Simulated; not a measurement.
Runs of the program on Ge. The structure is cubic, space group Fd-3m (No. 227). Conventional cell: a = 5.658 Å, b = 5.658 Å, c = 5.658 Å, α = 90.00°, β = 90.00°, γ = 90.00°. Ge (site symmetry -43m) has 4 Ge at 2.45 Å as nearest neighbours.

| task | level | k mesh | cutoff (eV) | smearing | gap on the mesh (eV) | pressure (GPa) |
| --- | --- | --- | --- | --- | --- | --- |
| band structure | r2SCAN | 8 × 8 × 8 | 316 | fermi-dirac 0.05 eV | 0.45 | 0.7 |
| single point | PBE | 8 × 8 × 8 | 316 | gaussian 0.018 eV | 0.04 | 3.6 |
| band structure | BLYP | 8 × 8 × 8 | 317 | fermi-dirac 0.05 eV | - | 7.4 |
| phonons | PBE | 6 × 6 × 6 | 341 | fermi-dirac 0.05 eV | (b) | - |
| single point | PBE | 8 × 8 × 8 | 316 | gaussian 0.011 eV | 0.04 | (a) |

Alike in all rows: potentials or basis all-electron LAPW, scalar-relativistic; no spin polarisation; cell as given; basis error allowed 0.001 eV/atom.

**Question.** Fill in the values left out.

**Answer.** (a) 3.5; (b) none.

Caveats: this crystal is a semiconductor, whose small gap the functional closes, so the metal is an error of the method (some runs); the k mesh is thin for a metal, which can move the energy by tens of meV per atom (some runs); a metal's response needs a denser mesh (some runs).

A k mesh can miss the band edges, and the runs leave out spin-orbit coupling on Ge.

Not every run made on this cell is shown here.

Wall-clock times: PBE single point (2 runs, 2 atoms), 7.7 s each; BLYP band structure (2 atoms), 15 s; PBE phonon run, 19 s; r2SCAN band structure (2 atoms), 24 s. They ran on one thread of various Arm Neoverse and Intel Xeon processors. This isn't a like-for-like benchmark. The hosts were shared with other jobs. The program was a development build.
